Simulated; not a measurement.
# GePd (Pnma): band structure with PBEsol

Aim: the band structure of GePd with PBEsol.

Everything below comes from runs of the program. Logs are shortened: lines on timing, memory, paths and dates and some standing lists are left out, and cuts for length are marked.

### Step 1. The structure

The structure is orthorhombic, space group Pnma (No. 62). The conventional cell has a = 5.782 Å, b = 3.481 Å, c = 6.259 Å, α = 90.00°, β = 90.00°, γ = 90.00°. Pd (site symmetry m) is surrounded by 5 Ge at 2.36 to 2.63 Å and 2 Pd at 2.71 Å. Ge (site symmetry m) is surrounded by 5 Pd at 2.36 to 2.63 Å.

### Step 2. Band structure, PBEsol

Input file input.yaml:

```yaml
crystal:
  lattice:
    - [5.782, 0.0, 0.0]
    - [0.0, 3.481, 0.0]
    - [0.0, 0.0, 6.259]
  atoms:
    - { symbol: Pd, position: [0.495, 0.75, 0.334] }
    - { symbol: Pd, position: [0.505, 0.25, 0.666] }
    - { symbol: Pd, position: [0.005, 0.25, 0.834] }
    - { symbol: Pd, position: [0.995, 0.75, 0.166] }
    - { symbol: Ge, position: [0.31, 0.75, 0.925] }
    - { symbol: Ge, position: [0.69, 0.25, 0.075] }
    - { symbol: Ge, position: [0.19, 0.25, 0.425] }
    - { symbol: Ge, position: [0.81, 0.75, 0.575] }
hamiltonian:
  xc: pbesol
  pseudopotentials: { kind: paw }
kpoints:
  mp_grid: { grid: [5, 8, 5] }
  band_path:
    path:
      - [[0.0, 0.0, 0.0], [0.0, -0.5, 0.0], [-0.5, -0.5, 0.0], [-0.5, 0.0, 0.0], [0.0, 0.0, 0.0], [0.0, 0.0, -0.5], [0.0, -0.5, -0.5], [-0.5, -0.5, -0.5], [-0.5, 0.0, -0.5], [0.0, 0.0, -0.5]]
      - [[-0.5, 0.0, 0.0], [-0.5, 0.0, -0.5]]
      - [[0.0, -0.5, -0.5], [0.0, -0.5, 0.0]]
      - [[-0.5, -0.5, 0.0], [-0.5, -0.5, -0.5]]
    npoints: 10
scf:
  occupations: { method: fermi_dirac, width: 0.05 }
  n_extra_bands: 20
output:
  forces: true
  stress: true
  eigenvalues: true
  fatbands: true
```

Potentials or basis: built-in PAW.

The run is started by

```console
$ dft run input.yaml --threads 4 --pin off --max-ram 11264MiB --backend cpu --events-out ev --progress --plain --runs-dir out
```

Standard output:

```text
Warning: RAYON_NUM_THREADS=4 ignored (pool sized by the plan → 4); use --threads N
scf.n_extra_bands = 20 over 64 filled bands (N_el = 128.0): the run solves 84 bands
Engine: dft, x86_64-unknown-linux-gnu
Pseudopotentials: kind: paw
Pseudopotential: Pd, paw, valence charge 18, recommended cutoff 420 eV (normal), Pd.paw
Pseudopotential: Ge, paw, valence charge 14, recommended cutoff 420 eV (normal), Ge.paw
Functional definition: PBEsol
  exchange = pbesol_x
  correlation = pbesol_c
Crystal: 8 atoms, lattice volume = 125.976 Å³
Basis set: ecut = 420 eV, 2453 PW (Γ), exchange–correlation on 80×48×90 points (8 copies of the dense FFT grid, shifted against one another)
Bands: 84, of which v1, the nominal top of the filled ones, is band 64 counted from 1 (63 counted from 0)
Symmetry: 8 space group operations
Space group: Pnma (ITA 62), of the structure as read, at distance tolerance 5.0e-5 Å
k-points: 45 of 200
Non-local potential: Pd, projectors of the file, l = 0: 2, l = 1: 2, l = 2: 2, l = 3: 1
Non-local potential: Ge, projectors of the file, l = 0: 2, l = 1: 2, l = 2: 3, l = 3: 1
PAW form: soft (Blöchl's): semilocal exchange-correlation on the pseudo side does not see the compensation charge
PAW frozen core: Pd, regenerated for the run's functional, and the local potential with it (the file was generated under x = pbe(κ = 0.804, μ = 0.2195149727645171), c = pbe(β = 0.06672455060314922))
PAW frozen core: Ge, regenerated for the run's functional, and the local potential with it (the file was generated under x = pbe(κ = 0.804, μ = 0.2195149727645171), c = pbe(β = 0.06672455060314922))
PAW one-centre angular grid: Pd, 590 points (default); XC on 64 Gauss nodes
PAW one-centre angular grid: Ge, 590 points (default); XC on 64 Gauss nodes
Initial density: superposition of atomic densities (neutral atoms: chi_scale 0, normalization atom), corrected by the library's trained network
Initial wavefunctions: pseudopotential atomic-orbital guess
Functional: x = pbesol(κ = 0.804, μ = 0.12345679012345678), c = pbesol(β = 0.046)
SCF iter   1: F=—  HF=-44644.002508 eV  |F-HF|=—  |Δ(HF+E_count)|=         —  Δρ=8.02e-3  dr2=8.05e-2  ethr=1.77e-3  ⟨swp⟩=5.8  Hψ=14345  notcnv=0  defer=18
preconditioner: auto → Kerker (q_TF=auto, 2.736 Å⁻¹)  [metal: Δε(μ)=0.026 eV  Ē_g=19.366 eV  σ=0.050 eV  W_gap=0.13  n_scr=42 (ndim 8)  ℏωp=32.4 eV  f_vac=0.000  D(μ)=2.40/eV (n_scr^D=10)]
SCF iter   2: F=—  HF=-44643.988007 eV  |F-HF|=—  |Δ(HF+E_count)|=   1.45e-2  Δρ=3.25e-3  dr2=1.42e-2  ethr=6.29e-5  ⟨swp⟩=2.9  Hψ=6219  notcnv=0  defer=329
SCF iter   3: F=—  HF=-44643.985596 eV  |F-HF|=—  |Δ(HF+E_count)|=   2.41e-3  Δρ=8.05e-4  dr2=6.89e-4  ethr=1.11e-5  ⟨swp⟩=2.0  Hψ=4091  notcnv=0  defer=329
SCF iter   4: F=—  HF=-44643.985446 eV  |F-HF|=—  |Δ(HF+E_count)|=   1.50e-4  Δρ=3.12e-4  dr2=1.43e-4  ethr=5.39e-7  ⟨swp⟩=2.0  Hψ=4217  notcnv=0  defer=329
SCF iter   5: F=—  HF=-44643.985415 eV  |F-HF|=—  |Δ(HF+E_count)|=   3.12e-5  Δρ=1.00e-4  dr2=1.44e-5  ethr=1.12e-7  ⟨swp⟩=2.9  Hψ=6270  notcnv=0  defer=329
SCF iter   6: F=—  HF=-44643.985448 eV  |F-HF|=—  |Δ(HF+E_count)|=   3.36e-5  Δρ=2.24e-5  dr2=6.31e-7  ethr=1.13e-8  ⟨swp⟩=2.0  Hψ=4130  notcnv=0  defer=329
SCF iter   7: F=-44643.985448 eV  HF=-44643.985448 eV  |F-HF|=5.24e-10  |Δ(HF+E_count)|=   3.73e-8  Δρ=5.07e-6  dr2=3.43e-8  ethr=7.81e-11  ⟨swp⟩=8.4  Hψ=15946  notcnv=0
SCF 1 converged in 7 iterations: F = -44643.985448 eV  dr2 = 3.43e-8
NSCF: frozen V_eff on 124 k-points
SCF converged after 7 iterations
Free energy (F): -44643.985448 eV
Harris-Foulkes:  -44643.985448 eV  (|F-HF|=5.24e-10)
Internal energy: -44643.965945 eV  (E = F + TS)
E sigma→0 (E₀):  -44643.975696 eV
Entropy (-TS):   -0.019504 eV (-2.438 meV/atom)
Fermi energy:    16.518663 eV
--- Per-component energies (eV) ---
  E_band       = -1048.337932
  E_kinetic    = 2509.923775
  E_local      = -16255.523926  (includes V_loc(G=0)·N_el)
  E_nonlocal   = 2553.690406
  E_hartree    = 6912.016122
  E_xc         = -976.869053
  E_vxc        = -1111.985995  (∫ρ·V_xc dr)
  E_paw        = -22654.665389  (= ΣΔE_a)
  E_vpaw       = -2568.477692  (= ΣTr[D̂ρ^β])
  E_aug_tail   = 0.001990  (compensation charges beyond the density's cutoff)
  E_ewald      = -16737.421710
  E_core_change = 4.881841  (= ΣΔE_core)
  E_smearing   = -0.019504  (= −TS)
  E_closure    = 0.000000  (closes the sum)
  Σ components = -44643.985448   (vs F -44643.985448, Δ=0.00e0)
--- Forces (eV/Å), atoms counted from 1 ---
  atom   1  Pd    -0.21744061    -0.00000000    -2.24114018
  atom   2  Pd     0.21744061     0.00000000     2.24114018
  atom   3  Pd     0.21744061     0.00000000    -2.24114018
  atom   4  Pd    -0.21744061    -0.00000000     2.24114018
  atom   5  Ge     1.10119823     0.00000000    -0.48386189
  atom   6  Ge    -1.10119823    -0.00000000     0.48386189
  atom   7  Ge    -1.10119823    -0.00000000    -0.48386189
  atom   8  Ge     1.10119823     0.00000000     0.48386189
  max |Σ_I F_I| component: 2.22e-16 eV/Å
--- Stress (GPa, compression-positive) ---
        4.823488       0.000000      -0.000000
        0.000000       2.329451       0.000000
       -0.000000       0.000000       4.390098
  P = ⅓ Tr σ = 3.8477 GPa (38.477 kbar)
--- Band table (eV; the first three rows and the last of 45) ---
  k-point 0: bands = ["-68.7548", "-68.7509", "-68.7318", "-68.7279", "-34.6262", "-34.6125", "-34.6108", "-34.5590", "-34.5373", "-34.5125", "-34.5067", "-34.4965", "-34.4341", "-34.4318", "-34.4191", "-34.4132", "-8.4453", "-8.4407", "-8.4304", "-8.4246", "-8.4033", "-8.4002", "-8.3997", "-8.3962", "-8.3961", "-8.3942", "-8.3875", "-8.3852", "-8.3781", "-8.3757", "-8.3735", "-8.3728", "-8.3710", "-8.3690", "-8.3675", "-8.3624", "4.1676", "6.5014", "7.2653", "7.7842", "9.9500", "9.9889", "11.0047", "11.3482", "11.5416", "11.5620", "11.6900", "11.8992", "11.9270", "12.0406", "12.3922", "12.7411", "12.7613", "12.8493", "13.0284", "13.5492", "13.6580", "13.7193", "13.9909", "14.1698", "14.3151", "14.5223", "15.5560", "16.3501", "16.5364", "17.1315", "20.2241", "20.3244", "20.3587", "20.8870", "20.9566", "22.6387", "22.7207", "22.8824", "23.4170", "23.6215", "24.9526", "25.9560", "26.1216", "26.8993", "27.0904", "27.1995", "27.7098", "27.9586"]
  k-point 1: bands = ["-68.7545", "-68.7513", "-68.7313", "-68.7282", "-34.6257", "-34.6176", "-34.6033", "-34.5671", "-34.5294", "-34.5120", "-34.5073", "-34.4990", "-34.4339", "-34.4321", "-34.4185", "-34.4138", "-8.4448", "-8.4410", "-8.4297", "-8.4250", "-8.4030", "-8.4007", "-8.3994", "-8.3965", "-8.3950", "-8.3937", "-8.3883", "-8.3862", "-8.3787", "-8.3748", "-8.3745", "-8.3724", "-8.3699", "-8.3687", "-8.3683", "-8.3630", "4.3146", "6.0981", "7.4237", "7.7630", "9.6632", "10.6952", "11.0000", "11.4125", "11.4361", "11.5301", "11.5836", "11.8094", "11.9235", "12.0790", "12.2390", "12.4783", "12.8408", "13.0860", "13.2201", "13.5146", "13.6134", "13.7093", "13.8965", "13.9592", "14.4687", "14.5766", "15.1657", "16.7929", "17.0510", "17.3084", "19.6725", "19.7597", "20.2456", "20.5504", "21.2997", "22.5666", "22.8519", "23.1449", "23.5178", "24.6104", "24.7689", "25.7217", "25.9457", "26.1941", "26.7333", "26.8068", "27.4865", "27.8321"]
  k-point 2: bands = ["-68.7536", "-68.7524", "-68.7303", "-68.7291", "-34.6242", "-34.6216", "-34.5928", "-34.5803", "-34.5169", "-34.5106", "-34.5088", "-34.5062", "-34.4334", "-34.4328", "-34.4170", "-34.4152", "-8.4434", "-8.4420", "-8.4279", "-8.4261", "-8.4024", "-8.4016", "-8.3986", "-8.3974", "-8.3922", "-8.3921", "-8.3902", "-8.3888", "-8.3788", "-8.3774", "-8.3723", "-8.3706", "-8.3702", "-8.3696", "-8.3671", "-8.3647", "4.7395", "5.3833", "7.5960", "7.7015", "9.9221", "10.5841", "11.1345", "11.1772", "11.5431", "11.5608", "11.6443", "11.7741", "11.9949", "12.1226", "12.1375", "12.1885", "13.1418", "13.3162", "13.3641", "13.4759", "13.4854", "13.7197", "13.7275", "13.8362", "14.3399", "14.4966", "15.4138", "16.5778", "17.7453", "17.9808", "18.8200", "19.0955", "19.9910", "20.7255", "21.8689", "22.3238", "22.9891", "23.3413", "24.0581", "24.3290", "24.6048", "25.0642", "25.2663", "26.0465", "26.3639", "27.1526", "27.5717", "27.8714"]
  k-point 44: bands = ["-68.7414", "-68.7414", "-68.7402", "-68.7402", "-34.6069", "-34.6069", "-34.5991", "-34.5991", "-34.5356", "-34.5356", "-34.5259", "-34.5259", "-34.4191", "-34.4191", "-34.4178", "-34.4178", "-8.4316", "-8.4316", "-8.4308", "-8.4308", "-8.4036", "-8.4036", "-8.4001", "-8.4001", "-8.3832", "-8.3832", "-8.3807", "-8.3807", "-8.3747", "-8.3747", "-8.3741", "-8.3741", "-8.3662", "-8.3662", "-8.3647", "-8.3647", "7.1615", "7.1615", "7.2951", "7.2951", "10.1713", "10.1713", "10.6321", "10.6321", "11.7240", "11.7240", "11.8087", "11.8087", "12.1996", "12.1996", "12.3879", "12.3879", "12.8029", "12.8029", "13.1757", "13.1757", "13.6681", "13.6681", "13.7871", "13.7871", "14.2432", "14.2432", "14.3901", "14.3901", "18.0751", "18.0751", "18.9631", "18.9631", "19.4962", "19.4962", "20.3559", "20.3559", "21.5940", "21.5940", "22.6041", "22.6041", "23.7156", "23.7156", "24.4522", "24.4522", "27.2006", "27.2006", "28.7686", "28.7686"]
```

It took 12 s on 4 threads of Intel Xeon 6975P-C (Granite Rapids), shared host; peak memory 0.99 GiB.

Results:

```
Free energy            : -44643.9854 eV
Pressure               : 3.8 GPa
Largest force          : 2.252 eV/Å
Band gap on the k mesh : none (metal or under the smearing width)
```

Forces on the atoms (eV/Å):
```
Pd  -0.217  0.000 -2.241
Pd   0.217  0.000  2.241
Pd   0.217  0.000 -2.241
Pd  -0.217  0.000  2.241
Ge   1.101  0.000 -0.484
Ge  -1.101  0.000  0.484
Ge  -1.101  0.000 -0.484
Ge   1.101  0.000  0.484
```

Levels at the corners of the path, in eV from the Fermi level:
| point | band 61 | band 62 | band 63 | band 64 | band 65 | band 66 | band 67 | band 68 |
| --- | --- | --- | --- | --- | --- | --- | --- | --- |
| Γ | -2.20 | -2.00 | -0.96 | -0.17 | 0.02 | 0.61 | 3.71 | 3.81 |
| X | -1.78 | -1.78 | -1.44 | -1.44 | -0.81 | -0.81 | 1.43 | 1.43 |
| S | -2.13 | -2.13 | -2.13 | -2.13 | 0.66 | 0.66 | 0.66 | 0.66 |
| Y | -2.34 | -2.34 | 0.30 | 0.30 | 2.09 | 2.09 | 2.36 | 2.36 |
| Γ | -2.20 | -2.00 | -0.96 | -0.17 | 0.02 | 0.61 | 3.71 | 3.81 |
| Z | -2.13 | -2.13 | -0.58 | -0.58 | 1.76 | 1.76 | 2.00 | 2.00 |
| U | -1.99 | -1.99 | -1.98 | -1.98 | 0.46 | 0.46 | 0.53 | 0.53 |
| R | -2.20 | -2.20 | -2.20 | -2.20 | 2.32 | 2.32 | 2.32 | 2.32 |
| T | -1.84 | -1.84 | 0.29 | 0.29 | 2.15 | 2.15 | 2.62 | 2.62 |
| Z | -2.13 | -2.13 | -0.58 | -0.58 | 1.76 | 1.76 | 2.00 | 2.00 |
| Y | -2.34 | -2.34 | 0.30 | 0.30 | 2.09 | 2.09 | 2.36 | 2.36 |
| T | -1.84 | -1.84 | 0.29 | 0.29 | 2.15 | 2.15 | 2.62 | 2.62 |
| U | -1.99 | -1.99 | -1.98 | -1.98 | 0.46 | 0.46 | 0.53 | 0.53 |
| X | -1.78 | -1.78 | -1.44 | -1.44 | -0.81 | -0.81 | 1.43 | 1.43 |
| S | -2.13 | -2.13 | -2.13 | -2.13 | 0.66 | 0.66 | 0.66 | 0.66 |
| R | -2.20 | -2.20 | -2.20 | -2.20 | 2.32 | 2.32 | 2.32 | 2.32 |

Caveat: the PAW data sets come from PBE, with cores solved anew for the run's functional, which leaves a small shift of forces and pressure; forces of over 1 eV/Å show positions far from the minimum, so gaps and moduli don't describe the material at rest.
